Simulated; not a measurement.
# CuPd (Skaergaardite) (Pm-3m): a series of runs

The runs below take CuPd (Skaergaardite) through single point, equation of state, with PBE0.

Everything below comes from runs of the program. Logs are shortened: lines on timing, memory, paths and dates and some standing lists are left out, and cuts for length are marked.

## (1) Starting point

It takes space group Pm-3m (No. 221, cubic). Conventional cell: a = 2.988 Å, b = 2.988 Å, c = 2.988 Å, α = 90.00°, β = 90.00°, γ = 90.00°. Pd (site symmetry m-3m) has 8 Cu at 2.59 Å as nearest neighbours. Cu (site symmetry m-3m) is surrounded by 8 Pd at 2.59 Å.

## (2) Single point, PBE0, 12.54 Å³/atom (volume scaled by 0.94)

The input, input:

```
crystal:
  lattice:
    - [2.9270032928, 0.0, 0.0]
    - [0.0, 2.9270032928, 0.0]
    - [0.0, 0.0, 2.9270032928]
  atoms:
    - { symbol: Pd, position: [0.5, 0.5, 0.5] }
    - { symbol: Cu, position: [0.0, 0.0, 0.0] }
hamiltonian:
  xc: pbe0
  pseudopotentials: { kind: paw }
kpoints:
  mp_grid: { grid: [6, 6, 6] }
scf:
  occupations: { method: fermi_dirac, width: 0.05 }
output:
  forces: true
  stress: true
  eigenvalues: true
```

Potentials or basis: built-in PAW.

What it wrote:

```text
Warning: output.stress: scf.convergence.dr2_threshold = 1e-7 eV (the SCF's general default) is looser than the 2e-10 eV advised for a printed stress (1e-10 eV for each atom of the cell: 2). What an SCF threshold leaves in a stress goes as its square root, and in the free energy as the threshold itself, and one threshold admits the most on a small cell: of the crystals measured, under no hybrid functional and no lock of the moments, on runs that ended without the residual-converged pass, on stresses that held no estimate of that error, the worst erred by over 100 MPa in a component at 1e-7 eV an atom and by under 5 at 1e-10. Set scf.convergence.dr2_threshold to 2e-10 eV or tighter. The threshold is an SCF's pass mark: one that does not reach it within its budget of iterations ends unconverged, or closes short of it on a stop that the run arms, and scf.convergence.dr2_threshold's page says what that costs each kind of run
Warning: output.stress: scf.exx.energy_threshold = 1e-6 eV is looser than the 2e-8 eV advised for a stress under a hybrid functional (1e-8 eV for each atom of the cell: 2). Every SCF of the exchange loop can meet its threshold on dr2 while the loop round them stops early: no threshold on dr2 bounds what that leaves in the stress. Set scf.exx.energy_threshold to 2e-8 eV or tighter. The threshold is the loop's pass mark: a loop that does not reach it within its budget of cycles ends unconverged, and scf.exx.energy_threshold's page has the law
GPUs: using 1 of 1 available (devices: 1).
Engine: dft, x86_64-unknown-linux-gnu
Pseudopotentials: kind: paw
Pseudopotential: Pd, paw, valence charge 18, recommended cutoff 420 eV (normal), Pd.paw
Pseudopotential: Cu, paw, valence charge 19, recommended cutoff 420 eV (normal), Cu.paw
Functional definition: PBE0
  parameter a = 0.25
  parameter kappa = 0.804
  parameter beta = 0.06672455060314922
  exchange = (1 - a)*pbe_x(kappa = kappa, mu = beta*pi^2/3) + a*exact_x
  correlation = pbe_c(beta = beta)
device memory: the entry about to start is reckoned to put 0.5 GiB on a device that reports 67.2 GiB free (of which the cap on the GPU budget leaves the run 18.0 GiB)
GPU FFT provider: cuFFT
GPU libraries: cuBLAS 13.8.2, cuFFT 12.4.0, cuSOLVER 12.3.4
Crystal: 2 atoms, lattice volume = 25.077 Å³
Basis set: ecut = 420 eV, 461 PW (Γ), exchange–correlation on 40×40×40 points (8 copies of the dense FFT grid, shifted against one another)
Bands: 23, of which v1, the nominal top of the filled ones, is band 19 counted from 1 (18 counted from 0)
Symmetry: 48 space group operations
Space group: Pm-3m (ITA 221), of the structure as read, at distance tolerance 2.9e-5 Å
k-points: 20 of 216
Non-local potential: Pd, projectors of the file, l = 0: 2, l = 1: 2, l = 2: 2, l = 3: 1
Non-local potential: Cu, projectors of the file, l = 0: 3, l = 1: 2, l = 2: 3, l = 3: 1
PAW form: soft (Blöchl's): semilocal exchange-correlation on the pseudo side does not see the compensation charge
PAW frozen core: Pd, regenerated for the run's functional, and the local potential with it (the file was generated under x = pbe(κ = 0.804, μ = 0.2195149727645171), c = pbe(β = 0.06672455060314922))
PAW frozen core: Cu, regenerated for the run's functional, and the local potential with it (the file was generated under x = pbe(κ = 0.804, μ = 0.2195149727645171), c = pbe(β = 0.06672455060314922))
PAW one-centre angular grid: Pd, 590 points (default); XC on 64 Gauss nodes
PAW one-centre angular grid: Cu, 590 points (default); XC on 64 Gauss nodes
Initial density: superposition of atomic densities (neutral atoms: chi_scale 0, normalization atom), corrected by the library's trained network
Initial wavefunctions: pseudopotential atomic-orbital guess
GPU buffer pool allocated for 8000 grid points (all kernels)
GPU transforms: local potential and band sums: pruned to the plane-wave sphere, on 20×20×20
Functional: x = pbe(κ = 0.804, μ = 0.2195149727645171), c = pbe(β = 0.06672455060314922), warm-up for x = 0.75 pbe(κ = 0.804, μ = 0.2195149727645171) + 0.25 exact, c = pbe(β = 0.06672455060314922)
SCF iter   1: F=—  HF=-13598.149417 eV  |F-HF|=—  |Δ(HF+E_count)|=         —  Δρ=8.94e-3  dr2=1.30e-2  ethr=1.77e-3  ⟨swp⟩=9.1  Hψ=1971  notcnv=0
preconditioner: auto → none  [insulator: Δε(μ)=0.312 eV  Ē_g=11.214 eV  σ=0.050 eV  W_gap=0.91  n_scr=6 (ndim 8)  ℏωp=34.0 eV  f_vac=0.000  D(μ)=0.27/eV (n_scr^D=0)]
iter 2 solved again at ethr=1.02e-6 eV; its pass at ethr=3.51e-5 eV (dr2=3.78e-4 eV) is discarded
SCF iter   2: F=—  HF=-13598.146992 eV  |F-HF|=—  |Δ(HF+E_count)|=   2.42e-3  Δρ=1.82e-3  dr2=3.79e-4  ethr=1.02e-6  ⟨swp⟩=3.1  Hψ=2018  notcnv=0  defer=1
SCF iter   3: F=—  HF=-13598.146944 eV  |F-HF|=—  |Δ(HF+E_count)|=   4.83e-5  Δρ=9.45e-4  dr2=1.06e-4  ethr=1.02e-6  ⟨swp⟩=3.0  Hψ=891  notcnv=0
SCF iter   4: F=—  HF=-13598.146941 eV  |F-HF|=—  |Δ(HF+E_count)|=   2.77e-6  Δρ=1.16e-4  dr2=3.01e-6  ethr=2.88e-7  ⟨swp⟩=2.1  Hψ=838  notcnv=0  defer=1
SCF iter   5: F=—  HF=-13598.146941 eV  |F-HF|=—  |Δ(HF+E_count)|=   2.15e-7  Δρ=2.40e-5  dr2=4.28e-8  ethr=8.15e-9  ⟨swp⟩=3.5  Hψ=1063  notcnv=0
SCF iter   6: F=—  HF=-13598.146942 eV  |F-HF|=—  |Δ(HF+E_count)|=   3.50e-8  Δρ=3.73e-6  dr2=2.06e-9  ethr=1.16e-10  ⟨swp⟩=4.0  Hψ=1217  notcnv=0
SCF iter   7: F=—  HF=-13598.146942 eV  |F-HF|=—  |Δ(HF+E_count)|=  9.26e-10  Δρ=1.39e-6  dr2=3.86e-10  ethr=5.55e-12  ⟨swp⟩=3.0  Hψ=878  notcnv=0
SCF iter   8: F=-13598.146942 eV  HF=-13598.146942 eV  |F-HF|=9.09e-12  |Δ(HF+E_count)|=  1.24e-10  Δρ=2.28e-7  dr2=9.05e-12  ethr=1.04e-12  ⟨swp⟩=3.0  Hψ=949  notcnv=0
SCF 1 converged in 8 iterations: F = -13598.146942 eV  dr2 = 9.05e-12
device memory: the entry about to start is reckoned to put 1.1 GiB on a device that reports 65.7 GiB free (of which the cap on the GPU budget leaves the run 18.0 GiB)
[... 27 lines left out ...]
preconditioner: auto → none  [insulator: Δε(μ)=1.255 eV  Ē_g=13.933 eV  σ=0.050 eV  W_gap=1.00  n_scr=6 (ndim 8)  ℏωp=34.0 eV  f_vac=0.000  D(μ)=0.00/eV (n_scr^D=0)]
SCF iter   2: F=—  HF=-13599.286858 eV  |F-HF|=—  |Δ(HF+E_count)|=   3.62e-6  Δρ=3.26e-4  dr2=2.19e-5  ethr=5.29e-8  ⟨swp⟩=3.4  Hψ=1099  notcnv=0
SCF iter   3: F=—  HF=-13599.286854 eV  |F-HF|=—  |Δ(HF+E_count)|=   3.52e-6  Δρ=8.44e-5  dr2=4.75e-7  ethr=5.29e-8  ⟨swp⟩=3.0  Hψ=924  notcnv=0
SCF iter   4: F=—  HF=-13599.286854 eV  |F-HF|=—  |Δ(HF+E_count)|=   2.65e-7  Δρ=3.43e-5  dr2=5.38e-8  ethr=1.17e-9  ⟨swp⟩=3.3  Hψ=1147  notcnv=0
SCF iter   5: F=—  HF=-13599.286854 eV  |F-HF|=—  |Δ(HF+E_count)|=   1.70e-8  Δρ=9.19e-6  dr2=1.24e-8  ethr=1.45e-10  ⟨swp⟩=3.4  Hψ=1322  notcnv=0
SCF iter   6: F=—  HF=-13599.286854 eV  |F-HF|=—  |Δ(HF+E_count)|=   1.81e-9  Δρ=8.65e-6  dr2=1.09e-8  ethr=3.26e-11  ⟨swp⟩=4.2  Hψ=1212  notcnv=0
SCF iter   7: F=-13599.286854 eV  HF=-13599.286854 eV  |F-HF|=3.29e-9  |Δ(HF+E_count)|=   2.67e-9  Δρ=4.52e-6  dr2=3.13e-9  ethr=2.88e-11  ⟨swp⟩=2.4  Hψ=844  notcnv=0
SCF 3 converged in 7 iterations: F = -13599.286854 eV  dr2 = 3.13e-9
  Residual-converged pass: ⟨swp⟩=3.0  Hψ=849  notcnv=0  max |occ|·‖R‖ = 2.4e-6 eV (tolerance 2.4e-6 eV)  dr2=2.90e-9  dr2_onsite=8.56e-10  max |Δocc| = 8.9e-16
hybrid outer 2: dexx = +5.531e-6 eV, tail = 1.81e-7 eV, Δε = 8.63e-3 eV (about 3.46e-4 eV left of the loop's levels)
GPU FFT provider: cuFFT
GPU libraries: cuBLAS 13.8.2, cuFFT 12.4.0, cuSOLVER 12.3.4
GPU buffer pool allocated for 8000 grid points (all kernels)
GPU transforms: local potential and band sums: pruned to the plane-wave sphere, on 20×20×20
Exchange kernel: α = 0.2500, full range, Wigner–Seitz truncation, v(0) = 10570.4091 eV·Å³, q-mesh 6×6×6, nearest image of the exchange supercell L = 17.56 Å, pair-density grid 15×15×15, without the augmentation charges, whose exchange is taken in its separable form by FFT convolution over the k-point mesh (sized by the pseudopotential files, 20×20×20 at the most), smooth part of the exact exchange by density-matrix convolution in up to 2.58 GiB of GPU memory as planned if the GPU has room (build and FFT work areas not counted)
Frozen-core exchange: fock
SCF iter   1: F=—  HF=-13599.286856 eV  |F-HF|=—  |Δ(HF+E_count)|=         —  Δρ=7.49e-6  dr2=7.13e-9  ethr=2.45e-9  ⟨swp⟩=3.6  Hψ=999  notcnv=0
preconditioner: auto → none  [insulator: Δε(μ)=1.256 eV  Ē_g=13.932 eV  σ=0.050 eV  W_gap=1.00  n_scr=6 (ndim 8)  ℏωp=34.0 eV  f_vac=0.000  D(μ)=0.00/eV (n_scr^D=0)]
SCF iter   2: F=-13599.286856 eV  HF=-13599.286856 eV  |F-HF|=2.93e-9  |Δ(HF+E_count)|=   2.04e-9  Δρ=5.51e-6  dr2=3.65e-9  ethr=1.68e-11  ⟨swp⟩=3.2  Hψ=1073  notcnv=0  defer=1
SCF 4 converged in 2 iterations: F = -13599.286856 eV  dr2 = 3.65e-9
  Residual-converged pass: ⟨swp⟩=2.6  Hψ=849  notcnv=0  max |occ|·‖R‖ = 2.3e-6 eV (tolerance 2.4e-6 eV)  dr2=3.63e-9  dr2_onsite=7.61e-10  max |Δocc| = 2.2e-15
hybrid outer 3: dexx = +5.503e-9 eV, tail = 8.99e-9 eV, Δε = 1.99e-4 eV (about 6.15e-5 eV left of the loop's levels), ΔF = 1.93e-26 eV/Å (tail inf)
hybrid SCF converged: 3 outer / 15 inner (+8 warm-up), last move |dexx| = 5.50e-9 eV, tail = 8.99e-9 eV
Stability not checked: this state was not tested for a lower state beside it, because the functional holds exact exchange (a hybrid, or Hartree-Fock), whose exchange loop this test does not read (fock_operator; see scf.lower_state_search)
Free energy (F): -13599.286856 eV
Frozen-core exchange: fock
Harris-Foulkes:  -13599.286856 eV  (|F-HF|=2.93e-9)
Internal energy: -13599.286855 eV  (E = F + TS)
E sigma→0 (E₀):  -13599.286855 eV
Entropy (-TS):   -0.000001 eV (-0.000 meV/atom)
Fermi energy:    18.877794 eV
--- Per-component energies (eV) ---
  E_band       = -549.431103
  E_kinetic    = 821.071517
  E_local      = -5725.827637  (includes V_loc(G=0)·N_el)
  E_nonlocal   = 622.228748
  E_hartree    = 2500.313420
  E_xc         = -199.919890
  E_vxc        = -253.074289  (∫ρ·V_xc dr)
  E_exx        = -195.805255  (= α·E_x^exact, valence–valence)
  E_paw        = -5290.569468  (= ΣΔE_a)
  E_vpaw       = -622.842372  (= ΣTr[D̂ρ^β])
  E_aug_tail   = 0.000496  (compensation charges beyond the density's cutoff)
  E_ewald      = -6129.984114
  E_core_change = -0.794671  (= ΣΔE_core)
  E_smearing   = -0.000001  (= −TS)
  E_closure    = -0.000000  (closes the sum)
  Σ components = -13599.286856   (vs F -13599.286856, Δ=-1.82e-12)
--- Forces (eV/Å), atoms counted from 1 ---
  atom   1  Pd     0.00000000     0.00000000     0.00000000
  atom   2  Cu    -0.00000000    -0.00000000     0.00000000
  max |Σ_I F_I| component: 1.78e-26 eV/Å
--- Stress (GPa, compression-positive) ---
       13.898588       0.000000       0.000000
       -0.000000      13.898588       0.000000
        0.000000       0.000000      13.898588
  P = ⅓ Tr σ = 13.8986 GPa (138.986 kbar)
--- Band table (eV; the first three rows and the last of 20) ---
  k-point 0: bands = ["-98.8195", "-69.7686", "-54.6099", "-54.6099", "-54.6099", "-34.1149", "-34.1149", "-34.1149", "9.7113", "12.5047", "12.5047", "14.9746", "14.9746", "14.9746", "16.4306", "16.4306", "17.8889", "17.8889", "17.8889", "29.8328", "29.8328", "29.8328", "37.5117"]
  k-point 1: bands = ["-98.8194", "-69.7666", "-54.6130", "-54.6096", "-54.6096", "-34.1512", "-34.1136", "-34.1136", "10.3409", "12.7510", "12.8301", "14.9882", "14.9882", "15.1378", "16.1695", "16.5545", "17.3493", "17.3493", "17.7086", "27.1430", "31.0296", "31.0296", "36.9432"]
  k-point 2: bands = ["-98.8190", "-69.7620", "-54.6195", "-54.6091", "-54.6091", "-34.2222", "-34.1111", "-34.1111", "11.9379", "13.4303", "13.5109", "15.1121", "15.1121", "15.4566", "15.5620", "16.3340", "16.3340", "16.9603", "17.2545", "23.1330", "33.9381", "33.9381", "35.9468"]
  k-point 19: bands = ["-98.8170", "-69.7411", "-54.6215", "-54.6215", "-54.6215", "-34.2376", "-34.2376", "-34.2376", "13.5212", "13.5212", "13.5212", "14.7056", "14.7056", "14.7056", "16.1467", "16.1467", "17.9417", "17.9417", "27.5667", "28.7232", "28.7232", "28.7232", "30.4330"]
```

Run time: 34 s. Hardware: 1 × NVIDIA H100 80GB HBM3 with 2 threads of AMD EPYC 7R13 (Zen 3), shared host; peak memory 2.1 GiB.

Results:

* Free energy: -13599.2869 eV
* Pressure: 13.9 GPa

Caveat: the pressure holds a Pulay correction of +0.4 GPa for the finite cutoff; the PAW data sets come from PBE, with cores solved anew for the run's functional, which leaves a small shift of forces and pressure; the thresholds are loose for stress.

## (3) Single point, PBE0, 12.81 Å³/atom (volume scaled by 0.96)

Edit input of step 2 so:

```diff
@@ -2,5 +2,5 @@
   lattice:
-    - [2.9270032928, 0.0, 0.0]
-    - [0.0, 2.9270032928, 0.0]
-    - [0.0, 0.0, 2.9270032928]
+    - [2.9476166712, 0.0, 0.0]
+    - [0.0, 2.9476166712, 0.0]
+    - [0.0, 0.0, 2.9476166712]
   atoms:
```

Potentials or basis: built-in PAW.

Wall time 36 s (1 × NVIDIA H100 80GB HBM3 with 2 threads of AMD EPYC 7R13 (Zen 3), shared host); peak memory 2.1 GiB.

The run converged. Its results:

- Free energy: -13599.3255 eV
- Pressure: 9.4 GPa

Caveat: the pressure holds a Pulay correction of +0.4 GPa for the finite cutoff; the PAW data sets come from PBE, with cores solved anew for the run's functional, which leaves a small shift of forces and pressure; the thresholds are loose for stress.

## (4) Single point, PBE0, 13.07 Å³/atom (volume scaled by 0.98)

Edit input of step 3 so:

```diff
@@ -2,5 +2,5 @@
   lattice:
-    - [2.9476166712, 0.0, 0.0]
-    - [0.0, 2.9476166712, 0.0]
-    - [0.0, 0.0, 2.9476166712]
+    - [2.9679457045, 0.0, 0.0]
+    - [0.0, 2.9679457045, 0.0]
+    - [0.0, 0.0, 2.9679457045]
   atoms:
```

It took 22 s on 1 × NVIDIA H100 80GB HBM3 with 2 threads of AMD EPYC 7R13 (Zen 3), shared host; peak memory 2.1 GiB.

Results (log left out):

| Item | Value |
| --- | --- |
| Free energy | -13599.3504 eV |
| Pressure | 5.5 GPa |

Caveat: the pressure holds a Pulay correction of +0.4 GPa for the finite cutoff; the PAW data sets come from PBE, with cores solved anew for the run's functional, which leaves a small shift of forces and pressure; the thresholds are loose for stress.

## (5) Single point, PBE0, 13.34 Å³/atom

Edit input of step 4 so:

```diff
@@ -2,5 +2,5 @@
   lattice:
-    - [2.9679457045, 0.0, 0.0]
-    - [0.0, 2.9679457045, 0.0]
-    - [0.0, 0.0, 2.9679457045]
+    - [2.988, 0.0, 0.0]
+    - [0.0, 2.988, 0.0]
+    - [0.0, 0.0, 2.988]
   atoms:
```

Run time: 18 s. Hardware: 1 × NVIDIA H100 80GB HBM3 with 2 threads of AMD EPYC 7R13 (Zen 3), shared host; peak memory 2.1 GiB.

Results (log left out):

| Property | Result |
| --- | --- |
| Free energy | -13599.3627 eV |
| Pressure | 2.0 GPa |

Caveat: the pressure holds a Pulay correction of +0.3 GPa for the finite cutoff; the PAW data sets come from PBE, with cores solved anew for the run's functional, which leaves a small shift of forces and pressure; the thresholds are loose for stress.

## (6) Single point, PBE0, 13.61 Å³/atom (volume scaled by 1.02)

Edit input of step 5 so:

```diff
@@ -2,5 +2,5 @@
   lattice:
-    - [2.988, 0.0, 0.0]
-    - [0.0, 2.988, 0.0]
-    - [0.0, 0.0, 2.988]
+    - [3.0077886562, 0.0, 0.0]
+    - [0.0, 3.0077886562, 0.0]
+    - [0.0, 0.0, 3.0077886562]
   atoms:
```

Potentials or basis: built-in PAW.

Wall time 18 s (1 × NVIDIA H100 80GB HBM3 with 2 threads of AMD EPYC 7R13 (Zen 3), shared host); peak memory 2.1 GiB.

The run converged. Its results:

| Quantity | Value |
| --- | --- |
| Free energy | -13599.3646 eV |
| Pressure | -1.0 GPa |

Caveat: the pressure holds a Pulay correction of +0.3 GPa for the finite cutoff; the PAW data sets come from PBE, with cores solved anew for the run's functional, which leaves a small shift of forces and pressure; the thresholds are loose for stress.

## (7) Single point, PBE0, 13.87 Å³/atom (volume scaled by 1.04)

Edit input of step 6 so:

```diff
@@ -2,5 +2,5 @@
   lattice:
-    - [3.0077886562, 0.0, 0.0]
-    - [0.0, 3.0077886562, 0.0]
-    - [0.0, 0.0, 3.0077886562]
+    - [3.0273202986, 0.0, 0.0]
+    - [0.0, 3.0273202986, 0.0]
+    - [0.0, 0.0, 3.0273202986]
   atoms:
```

Run time: 20 s. Hardware: 1 × NVIDIA H100 80GB HBM3 with 2 threads of AMD EPYC 7R13 (Zen 3), shared host; peak memory 2.1 GiB.

It converged, with:

```yaml
Free_energy: -13599.3565 eV
Pressure: -3.7 GPa
```

Caveat: the pressure holds a Pulay correction of +0.3 GPa for the finite cutoff; the PAW data sets come from PBE, with cores solved anew for the run's functional, which leaves a small shift of forces and pressure; the thresholds are loose for stress.

## (8) Single point, PBE0, 14.14 Å³/atom (volume scaled by 1.06)

Edit input of step 7 so:

```diff
@@ -2,5 +2,5 @@
   lattice:
-    - [3.0273202986, 0.0, 0.0]
-    - [0.0, 3.0273202986, 0.0]
-    - [0.0, 0.0, 3.0273202986]
+    - [3.0466031134, 0.0, 0.0]
+    - [0.0, 3.0466031134, 0.0]
+    - [0.0, 0.0, 3.0466031134]
   atoms:
```

It took 25 s on 1 × NVIDIA H100 80GB HBM3 with 2 threads of AMD EPYC 7R13 (Zen 3), shared host; peak memory 2.1 GiB.

The run converged. Its results:

```
Free energy : -13599.3402 eV
Pressure    : -6.1 GPa
```

Caveat: the pressure holds a Pulay correction of +0.3 GPa for the finite cutoff; the PAW data sets come from PBE, with cores solved anew for the run's functional, which leaves a small shift of forces and pressure; the thresholds are loose for stress.

## (9) Equation of state, PBE0

Potentials or basis: built-in PAW.

This step only gathers the single runs of the series.

Results:

| Item | Value |
| --- | --- |
| Equilibrium volume | 13.51 Å³/atom |
| Bulk modulus | 152 GPa |
| Pressure derivative of the bulk modulus | 5.3 |

Energy against volume, from the lowest point:
```tsv
volume (Å³/atom)	energy (meV/atom)
12.538	38.85
12.805	19.50
13.072	7.09
13.339	0.92
13.605	0.00
13.872	4.02
14.139	12.19
```

Caveat: the PAW data sets were made with another functional, which shifts forces and pressure a little. Zero-point motion and thermal expansion aren't in these numbers.
